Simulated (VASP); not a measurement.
**NdSb under changes of volume**

One of the cells (32.461 Å³/atom); the others are scaled copies at fixed shape and fractional positions:

```
CELL_PARAMETERS angstrom
0.00000 3.18999 3.18999
3.18999 0.00000 3.18999
3.18999 3.18999 0.00000
ATOMIC_POSITIONS crystal
Nd 0.00000 0.00000 0.00000
Sb 0.50000 0.50000 0.50000
```

| Quantity | Value |
| --- | --- |
| Program | VASP 6.6.1 |
| Functional | PBE |
| Potentials or basis | VASP PAW PBE potentials, release 64 (Nd, Sb) |
| Cutoff | 520 eV |
| k mesh | 7 × 7 × 7 |
| Occupations | fermi-dirac, width 0.05 eV |
| Spin | collinear spin, ferromagnetic start |
| Starting moments | [3.0, 0.0] μB |

```tsv
volume (Å³/atom)	energy over the lowest point (meV/atom)	pressure (GPa)	moment (μB per cell)
29.915	59.86	6.2	3.07
30.552	38.02	4.8	3.08
31.188	21.66	3.5	3.08
32.461	?	?	?
33.098	0.00	0.3	3.09
33.734	0.51	-0.5	3.10
```

Question: What does the run at 32.461 Å³/atom give?

Answer: Energy over the lowest point 3.15 meV/atom; pressure 1.3 GPa; moment 3.09 μB per cell.

Worked out: A Birch-Murnaghan fit of order 3 (a polynomial in V^(-2/3)) to the other rows has its minimum at 33.32 Å³/atom with B0 = V·E''(V) = 46 GPa and B' = 4.3. It gives 3.09 meV/atom at 32.461 Å³/atom, against the run's 3.15, and -dE/dV = 1.3 GPa, against 1.3. A straight line through the other rows of the moment, of slope 0.00668 μB per Å³/atom, gives 3.09 μB, against the run's 3.09.

Energies are extrapolated to zero smearing.

Caveats: the magnetic or orbital state may not be the lowest; without U or exact exchange the f levels are misplaced, which can close gaps and shift moments and volumes.

Time and hardware: 6 timed runs behind this (PBE equation of state; inputs of 2 atoms) took 2.3 to 3 min of wall time each (median 2.5 min), on one MPI rank of Intel Xeon Platinum 8375C (Ice Lake). Launch command: `mpirun -np 1 vasp_std > vasp.out`. The hosts were shared, so the times are rough.
